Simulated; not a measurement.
**SnS — 33S NMR of the central transition**

Cell: a computed structure from the Materials Project (it need not be an observed phase).

Space group Pnma (No. 62); a = 11.3920, b = 3.9569, c = 4.5328 Å.

| site | Wyckoff | site symmetry | x | y | z |
| --- | --- | --- | --- | --- | --- |
| Sn | 4c | .m. | 0.6216 | 0.2500 | 0.3695 |
| S | 4c | .m. | 0.3475 | 0.2500 | 0.0106 |

One atom of each set is listed.

Computed with an electronic-structure code: DFT, PBE, plane waves and PAW, scalar-relativistic, 420 eV cutoff, Γ-centred 3×8×7 k-points, Fermi–Dirac smearing 0.01 eV.

33S has I = 3/2 and Q = -69.40 mb (Pyykkö 2018); at 9.4 T its Larmor frequency is ν₀ = 30.8 MHz. Only the quadrupole interaction is simulated: positions count from each site's isotropic chemical shift, and shift anisotropy, dipolar and J coupling are left out.

Task: Give C_Q, η, the quadrupolar product P_Q = |C_Q|(1 + η²/3)^½, the second-order isotropic shift and the breadth of the pattern (static powder) for each S site.

Result: 

```tsv
site	first shell	C_Q (MHz)	η	P_Q (MHz)	δ_QIS (ppm)	breadth (kHz)
S	3 Sn at 2.63–2.65 Å	7.10	0.06	7.11	-1336	226
```

δ_QIS = −(ν_Q²/30ν₀²)[I(I+1) − 3/4](1 + η²/3) × 10⁶ ppm with ν_Q = 3|C_Q|/[2I(2I−1)]; it falls as 1/B₀² in ppm, and the breadth as 1/B₀ in kHz.

At S V_zz stands upright on the plane through its three neighbours (within 11°).

Without spin–orbit coupling (the program notes it for Sn) the gradients can shift by some per cent, and by up to a factor of two, as the program warns.

Run time: the run behind this (8 atoms in its input) took 59 s on one thread of Arm Neoverse N1, with a peak memory of 0.6 GiB. The command was `dft run input.yaml --threads 1 --pin off --max-ram 3072MiB --backend cpu --events-out ev --progress --plain --runs-dir out`. The host was shared with other jobs. The program was a development build.
